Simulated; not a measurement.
Two structures of CaF2 were relaxed with r2SCAN, without spin polarisation or spin-orbit coupling; one or both may be hypothetical.

- Fm-3m: the symmetry is Fm-3m (No. 225, cubic); a = 5.439 Å in the conventional setting, 13.41 Å³ an atom. Ca has 8 F at 2.36 Å; F has 4 Ca at 2.36 Å.
- Pnma: the symmetry is Pnma (No. 62, orthorhombic); conventional cell a = 5.927 Å, b = 3.563 Å, c = 6.972 Å, 12.27 Å³ an atom. Around Ca lie 9 F at 2.29–2.73 Å; around F lie 5 Ca at 2.36–2.73 Å; around F lie 4 Ca at 2.29–2.34 Å.

The second lies 35 meV an atom above the first.

Which of the two does pressure favour?
The denser one, Pnma: its volume is smaller by 13.41 − 12.27 = 1.14 Å³ an atom (8.5 %), so its enthalpy H = E + PV rises more slowly.

Estimate the pressure at which their enthalpies meet, taking both as rigid.
P ≈ ΔE/ΔV = 35 meV/1.14 Å³ = 30.7 meV/Å³, and 1 meV/Å³ is 0.16022 GPa: P ≈ 4.9 GPa. It is an estimate: the open phase usually compresses more, which shrinks ΔV and raises the pressure, and barriers, vibrations and other phases are left out.

What does the energy difference amount to in temperature?
ΔE/k_B = 35/0.08617 = 406 K, or 1.4 times k_B T at 300 K (a scale, not a transition temperature); as a molar quantity, 3.4 kJ per mole of atoms.

Cost: 9 timed runs behind this (inputs of 3 to 12 atoms) took 0.72 to 30 s of wall time each (median 4.7 s), on 2 threads of AMD EPYC 7R13 (Zen 3), where recorded, plus one NVIDIA H100 GPU for 4 of the runs. Some hosts were shared, so the times are rough. The program was a development build.
